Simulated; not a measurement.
# MgF2: response to strain

Aim: deform MgF2 (zz strain of +2 %) and compute stress, forces and field gradients with LAPW, PAW and all-electron datasets made for the crystal.

Computed with an electronic-structure code (DFT PBE, scalar-relativistic, unless a step's input says otherwise).

## Step 1: Starting point

It takes space group P4_2/mnm (No. 136, tetragonal). The conventional cell has a = 4.621 Å, b = 4.621 Å, c = 3.016 Å, α = 90.00°, β = 90.00°, γ = 90.00°. Around Mg (site symmetry mmm) lie 6 F at 1.98 Å. Around F (site symmetry m2m) lie 3 Mg at 1.98 Å.

As a file:

```
CELL_PARAMETERS angstrom
4.62130 0.00000 0.00000
0.00000 4.62130 0.00000
0.00000 0.00000 3.01590
ATOMIC_POSITIONS crystal
Mg 0.00000 0.00000 0.00000
Mg 0.50000 0.50000 0.50000
F 0.30280 0.30280 0.00000
F 0.19720 0.80280 0.50000
F 0.69720 0.69720 0.00000
F 0.80280 0.19720 0.50000
```

Atoms are numbered in the order of the input: Mg1, Mg2, F3, F4, F5, F6.

## Step 2: The deformed structure

Space group P4_2/mnm before, P4_2/mnm after.

## Step 3: Full-potential LAPW

input.yaml reads:

```yaml
crystal:
  lattice:
    - [4.6213, 0.0, 0.0]
    - [0.0, 4.6213, 0.0]
    - [0.0, 0.0, 3.076218]
  atoms:
    - { symbol: Mg, position: [0.0, 0.0, 0.0] }
    - { symbol: Mg, position: [0.5, 0.5, 0.5] }
    - { symbol: F, position: [0.3028, 0.3028, 0.0] }
    - { symbol: F, position: [0.1972, 0.8028, 0.5] }
    - { symbol: F, position: [0.6972, 0.6972, 0.0] }
    - { symbol: F, position: [0.8028, 0.1972, 0.5] }
kpoints:
  mp_grid: { grid: [5, 5, 7] }
  band_path:
    path:
      - [0.0, 0.0, 0.0]
      - [0.0, 0.5, 0.0]
      - [0.5, 0.5, 0.0]
      - [0.0, 0.0, 0.0]
      - [0.0, 0.0, 0.5]
      - [0.0, 0.5, 0.5]
      - [0.5, 0.5, 0.5]
      - [0.0, 0.0, 0.5]
      - [0.0, 0.5, 0.0]
    npoints: 5
scf:
  occupations: { method: fermi_dirac, width: 0.02 }
hamiltonian:
  xc: pbe
  pseudopotentials: { kind: all_electron, lapw: { basis_error: 0.001 } }
output:
  forces: true
  stress: true
  eigenvalues: true
```

On the command line:

```bash
dft run input.yaml --threads 2 --pin off --max-ram 6144MiB --backend cpu --events-out ev --progress --plain --runs-dir out
```

The log of the run, shortened:

```text
LAPW: plane waves up to 9.848 Å⁻¹, error target 1.0e-3 eV per atom; small_component_spin mean_spin; F in spheres of 0.976 Å, 7 of its electrons in bands, Dirac shells []; Mg in spheres of 1.002 Å, 10 of its electrons in bands, Dirac shells []
[...]
Pseudopotentials: kind: all_electron
Pseudopotential: Mg, LAPW, valence charge 10, Koelling and Harmon's equation, gaussian nucleus
Pseudopotential: F, LAPW, valence charge 7, Koelling and Harmon's equation, gaussian nucleus
Functional definition: PBE
[...]
Crystal: 6 atoms, lattice volume = 65.697 Å³
Basis set: ecut = 369.5396734472095 eV, 1065 PW (Γ), exchange–correlation at level 2
Bands: 30, of which v1, the nominal top of the filled ones, is band 24 counted from 1 (23 counted from 0)
Symmetry: 16 space group operations
Space group: P42/mnm (ITA 136), of the structure as read, at distance tolerance 4.0e-5 Å
k-points: 24 of 175
[...]
SCF iter   1: F=—  HF=-21790.453598 eV  |F-HF|=—  |Δ(HF+E_count)|=         —  Δρ=7.16e-2  dr2=3.27e0  ethr=6.82e-3  ⟨swp⟩=2.0  Hψ=4663  notcnv=0
[...]
the basis was enlarged: its passes take 706.3 KiB over the memory plan, 2 of 2 planned eigensolver slots
[...]
SCF iter   8: F=-21787.919024 eV  HF=-21787.919024 eV  |F-HF|=7.82e-10  |Δ(HF+E_count)|=   1.13e-6  Δρ=2.16e-6  dr2=3.86e-9  ethr=1.23e-9  ⟨swp⟩=3.0  Hψ=2350  notcnv=0
[...]
NSCF: frozen V_eff on 41 k-points
SCF converged after 8 iterations
Free energy (F): -21787.919024 eV
[...]
E sigma→0 (E₀):  -21787.919024 eV
Fermi energy:    5.748801 eV
[...]
--- Forces (eV/Å), atoms counted from 1 ---
  atom   1  Mg    -0.00000000     0.00000000     0.00000000
  atom   2  Mg    -0.00000000    -0.00000000     0.00000000
  atom   3  F      0.01125953     0.01125953     0.00000000
  atom   4  F     -0.01125953     0.01125953     0.00000000
  atom   5  F     -0.01125953    -0.01125953     0.00000000
  atom   6  F      0.01125953    -0.01125953     0.00000000
[...]
--- Stress (GPa, compression-positive) ---
        4.095428       0.000000       0.000000
        0.000000       4.095428       0.000000
        0.000000       0.000000       3.144521
  P = ⅓ Tr σ = 3.7785 GPa (37.785 kbar)
--- Band table (eV; the first three rows and the last of 24) ---
[...]
```

It took 10 s on 2 threads of Intel Xeon 6975P-C (Granite Rapids), shared host; peak memory 0.44 GiB.

Read from it: pressure 3.78 GPa; gap 7.06 eV, direct at Γ; largest force 0.016 eV/Å.

## Step 4: Frozen-core PAW

input.yaml reads:

```yaml
crystal:
  lattice:
    - [4.6213, 0.0, 0.0]
    - [0.0, 4.6213, 0.0]
    - [0.0, 0.0, 3.076218]
  atoms:
    - { symbol: Mg, position: [0.0, 0.0, 0.0] }
    - { symbol: Mg, position: [0.5, 0.5, 0.5] }
    - { symbol: F, position: [0.3028, 0.3028, 0.0] }
    - { symbol: F, position: [0.1972, 0.8028, 0.5] }
    - { symbol: F, position: [0.6972, 0.6972, 0.0] }
    - { symbol: F, position: [0.8028, 0.1972, 0.5] }
kpoints:
  mp_grid: { grid: [5, 5, 7] }
scf:
  occupations: { method: fermi_dirac, width: 0.02 }
hamiltonian:
  xc: pbe
  pseudopotentials: { kind: paw }
output:
  forces: true
  stress: true
  eigenvalues: true
  efg: { contact_densities: true }
  write_density: true
  write_potential: true
  elf: true
  volumetric_format: npy
```

On the command line:

```bash
dft run input.yaml --threads 2 --pin off --max-ram 6144MiB --backend cpu --events-out ev --progress --plain --runs-dir out
```

The log of the run:

```text
Engine: dft
Pseudopotentials: kind: paw
Pseudopotential: Mg, paw, valence charge 10, recommended cutoff 420 eV (normal)
Pseudopotential: F, paw, valence charge 7, recommended cutoff 420 eV (normal)
[... 1 set-up line as earlier in the session ...]
  parameter kappa = 0.804
  parameter beta = 0.06672455060314922
  exchange = pbe_x(kappa = kappa, mu = beta*pi^2/3)
  correlation = pbe_c(beta = beta)
Crystal: 6 atoms, lattice volume = 65.697 Å³
Basis set: ecut = 420 eV, 1259 PW (Γ), exchange–correlation on 64×64×48 points (8 copies of the dense FFT grid, shifted against one another)
Bands: 30, of which v1, the nominal top of the filled ones, is band 24 counted from 1 (23 counted from 0)
[... 2 set-up lines as earlier in the session ...]
k-points: 24 of 175
Non-local potential: Mg, projectors of the file, l = 0: 3, l = 1: 2, l = 2: 1
Non-local potential: F, projectors of the file, l = 0: 2, l = 1: 2, l = 2: 1
PAW form: soft (Blöchl's): semilocal exchange-correlation on the pseudo side does not see the compensation charge
PAW one-centre angular grid: Mg, 110 points (default); XC on 64 Gauss nodes
PAW one-centre angular grid: F, 110 points (default); XC on 64 Gauss nodes
Initial density: superposition of atomic densities (neutral atoms: chi_scale 0, normalization atom), corrected by the library's trained network
Initial wavefunctions: pseudopotential atomic-orbital guess
Functional: x = pbe(κ = 0.804, μ = 0.2195149727645171), c = pbe(β = 0.06672455060314922)
SCF iter   1: F=—  HF=-7091.079817 eV  |F-HF|=—  |Δ(HF+E_count)|=         —  Δρ=6.80e-4  dr2=1.80e-4  ethr=1.77e-3  ⟨swp⟩=6.0  Hψ=3287  notcnv=0
preconditioner: auto → Resta (q_TF=auto, 2.589 Å⁻¹)  ε∞=2.7  [insulator: Δε(μ)=7.071 eV  Ē_g=19.662 eV  σ=0.020 eV  W_gap=1.00  n_scr=18 (ndim 8)  ℏωp=25.9 eV  f_vac=0.093  D(μ)=0.00/eV (n_scr^D=0)  ε∞_Penn≈2.7]
SCF iter   2: F=—  HF=-7091.079802 eV  |F-HF|=—  |Δ(HF+E_count)|=   1.53e-5  Δρ=3.88e-4  dr2=7.25e-5  ethr=3.74e-7  ⟨swp⟩=2.6  Hψ=1544  notcnv=0  defer=14
SCF iter   3: F=—  HF=-7091.079996 eV  |F-HF|=—  |Δ(HF+E_count)|=   1.94e-4  Δρ=2.05e-4  dr2=1.94e-5  ethr=1.51e-7  ⟨swp⟩=2.0  Hψ=1254  notcnv=0  defer=14
SCF iter   4: F=—  HF=-7091.079992 eV  |F-HF|=—  |Δ(HF+E_count)|=   3.45e-6  Δρ=4.80e-5  dr2=1.07e-6  ethr=4.04e-8  ⟨swp⟩=2.0  Hψ=985  notcnv=0  defer=14
SCF iter   5: F=—  HF=-7091.079993 eV  |F-HF|=—  |Δ(HF+E_count)|=   4.79e-7  Δρ=2.77e-5  dr2=2.89e-7  ethr=2.22e-9  ⟨swp⟩=2.0  Hψ=1113  notcnv=0  defer=14
SCF iter   6: F=-7091.079993 eV  HF=-7091.079993 eV  |F-HF|=2.83e-9  |Δ(HF+E_count)|=   4.64e-7  Δρ=6.37e-6  dr2=1.18e-8  ethr=2.08e-10  ⟨swp⟩=11.4  Hψ=5182  notcnv=0
SCF 1 converged in 6 iterations: F = -7091.079993 eV  dr2 = 1.18e-8
SCF converged after 6 iterations
Free energy (F): -7091.079993 eV
Harris-Foulkes:  -7091.079993 eV  (|F-HF|=2.83e-9)
Internal energy: -7091.079993 eV  (E = F + TS)
E sigma→0 (E₀):  -7091.079993 eV
Fermi energy:    5.922361 eV
--- Per-component energies (eV) ---
  E_band       = -820.801275
  E_kinetic    = 987.234303
  E_local      = -5314.449919  (includes V_loc(G=0)·N_el)
  E_nonlocal   = 483.883180
  E_hartree    = 1915.996519
  E_xc         = -380.824263
  E_vxc        = -488.647551  (∫ρ·V_xc dr)
  E_paw        = -1387.906809  (= ΣΔE_a)
  E_vpaw       = -320.828851  (= ΣTr[D̂ρ^β])
  E_aug_tail   = 0.008380  (compensation charges beyond the density's cutoff)
  E_ewald      = -3395.021384
  E_smearing   = -0.000000  (= −TS)
  E_closure    = 0.000000  (closes the sum)
  Σ components = -7091.079993   (vs F -7091.079993, Δ=0.00e0)
--- Forces (eV/Å), atoms counted from 1 ---
  atom   1  Mg     0.00000000     0.00000000     0.00000000
  atom   2  Mg     0.00000000     0.00000000     0.00000000
  atom   3  F      0.01268673     0.01268673     0.00000000
  atom   4  F     -0.01268673     0.01268673     0.00000000
  atom   5  F     -0.01268673    -0.01268673     0.00000000
  atom   6  F      0.01268673    -0.01268673     0.00000000
  max |Σ_I F_I| component: 3.47e-18 eV/Å
--- Stress (GPa, compression-positive) ---
        4.061724       0.000000       0.000000
        0.000000       4.061724       0.000000
        0.000000       0.000000       3.117665
  P = ⅓ Tr σ = 3.7470 GPa (37.470 kbar)
--- PAW observables at the nuclei: V_zz in 10²¹ V/m², potentials from the cell's mean, atoms counted from 1 ---
  atom   1  Mg V_zz =    +0.837402   η = 0.0316   by run symmetry: allowed
            electrostatic potential = -1100.447368 V   contact ρ = 7795.405074 e/Å³
  atom   2  Mg V_zz =    +0.837402   η = 0.0316   by run symmetry: allowed
            electrostatic potential = -1100.447368 V   contact ρ = 7795.405074 e/Å³
  atom   3  F  V_zz =    -4.931443   η = 0.3139   by run symmetry: allowed
            electrostatic potential = -736.142286 V   contact ρ = 3125.513391 e/Å³
  atom   4  F  V_zz =    -4.931443   η = 0.3139   by run symmetry: allowed
            electrostatic potential = -736.142286 V   contact ρ = 3125.513391 e/Å³
  atom   5  F  V_zz =    -4.931443   η = 0.3139   by run symmetry: allowed
            electrostatic potential = -736.142286 V   contact ρ = 3125.513391 e/Å³
  atom   6  F  V_zz =    -4.931443   η = 0.3139   by run symmetry: allowed
            electrostatic potential = -736.142286 V   contact ρ = 3125.513391 e/Å³
--- Band table (eV; the first three rows and the last of 24) ---
  k-point 0: bands = ["-68.4721", "-68.4712", "-35.2524", "-35.2524", "-35.2237", "-35.2237", "-35.2203", "-35.2167", "-18.3260", "-17.5048", "-17.5048", "-17.4444", "-1.6402", "-0.0810", "0.3387", "0.3387", "0.4728", "0.5369", "1.1623", "1.1623", "1.6589", "2.0716", "2.0716", "2.3833", "9.4604", "14.6074", "14.6074", "16.0357", "16.8340", "18.1885"]
  k-point 1: bands = ["-68.4716", "-68.4708", "-35.2502", "-35.2502", "-35.2279", "-35.2247", "-35.2236", "-35.2236", "-18.2531", "-17.4944", "-17.4944", "-17.4545", "-1.5155", "0.0526", "0.2944", "0.3983", "0.3983", "0.4632", "0.9972", "0.9972", "1.2971", "2.0047", "2.0047", "2.2838", "10.0522", "15.0546", "15.0546", "16.2724", "16.8740", "18.1066"]
  k-point 2: bands = ["-68.4707", "-68.4701", "-35.2453", "-35.2453", "-35.2447", "-35.2426", "-35.2235", "-35.2235", "-18.0626", "-17.5030", "-17.4709", "-17.4709", "-1.1841", "-0.0375", "0.1884", "0.4259", "0.4343", "0.4343", "0.6057", "0.7842", "0.7842", "1.8193", "1.8193", "1.9870", "11.4862", "16.1203", "16.1203", "16.2023", "17.0389", "18.0275"]
  k-point 23: bands = ["-68.4697", "-68.4697", "-35.2580", "-35.2576", "-35.2411", "-35.2409", "-35.2238", "-35.2234", "-17.6885", "-17.6635", "-17.4995", "-17.4919", "-1.2634", "-1.2054", "-0.5114", "-0.5029", "0.6158", "0.9164", "1.0028", "1.2251", "1.7008", "1.7575", "1.8642", "1.8993", "14.7993", "15.6262", "15.6290", "16.0216", "17.1221", "17.2203"]
```

Run time: 1.3 s. Hardware: 2 threads of Intel Xeon 6975P-C (Granite Rapids), shared host; peak memory 0.41 GiB.

Read from it: pressure 3.75 GPa; gap on the k mesh 7.08 eV (an odd mesh misses the zone boundary); largest force 0.018 eV/Å; Vzz Mg1 0.84 (η = 0.03), F3 -4.93 (η = 0.31) (10²¹ V/m²).

Density in a lattice plane of the grid's cell (edges 4.62 and 4.62 Å, at 0.000 of the third edge), which holds Mg and F.

Ten even steps from ' ' (0.02 e/Å³) to '@' (31.44 e/Å³):
```
**++::                                      ::++
::..                                          ..
                                                
                                ......          
                              ..----::..        
                              ::--==--..        
                              ..----::..        
                                ......          
                                                
                                                
                                                
            ......                              
          ..::----..                            
          ..--==--::                            
          ..::----..                            
            ......                              
                                                
::..                                          ..
**++::                                      ::++
@@##--                                      --##
```
Columns run along the first of these edges and rows up along the second, over one cell in 24 and 20 even steps from the bottom left corner. Atoms in the plane (fractional): Mg at (0.00, 0.00), F at (0.30, 0.30), F at (0.70, 0.70).

ELF in the same plane.

Values, 12 rows by 12 columns:
```
0.40 0.42 0.04 0.01 0.01 0.01 0.06 0.34 0.51 0.39 0.04 0.38
0.12 0.04 0.02 0.02 0.01 0.02 0.36 0.73 0.81 0.81 0.52 0.04
0.03 0.01 0.02 0.02 0.01 0.06 0.59 0.82 0.66 0.72 0.81 0.39
0.04 0.01 0.01 0.01 0.01 0.07 0.59 0.80 0.54 0.66 0.81 0.51
0.02 0.01 0.02 0.06 0.07 0.04 0.26 0.75 0.80 0.82 0.73 0.34
0.01 0.06 0.36 0.59 0.59 0.26 0.05 0.26 0.59 0.59 0.36 0.06
0.02 0.34 0.73 0.82 0.80 0.75 0.26 0.04 0.07 0.06 0.02 0.01
0.04 0.51 0.81 0.66 0.54 0.80 0.59 0.07 0.01 0.01 0.01 0.01
0.03 0.39 0.81 0.72 0.66 0.82 0.59 0.06 0.01 0.02 0.02 0.01
0.12 0.04 0.52 0.81 0.81 0.73 0.36 0.02 0.01 0.02 0.02 0.04
0.40 0.38 0.04 0.39 0.51 0.34 0.06 0.01 0.01 0.01 0.04 0.42
0.17 0.40 0.12 0.03 0.04 0.02 0.01 0.02 0.04 0.03 0.12 0.40
```
Columns run along the first of these edges and rows up along the second, over one cell in 12 and 12 even steps from the bottom left corner. Atoms in the plane (fractional): Mg at (0.00, 0.00), F at (0.30, 0.30), F at (0.70, 0.70).

Both are smooth fields of the valence electrons: close to the nuclei they are not physical.

Maxima of ELF outside the ion cores: 0.82 in the shell around F, 0.6 Å from F.

(Part 1 of 2 ends here.)
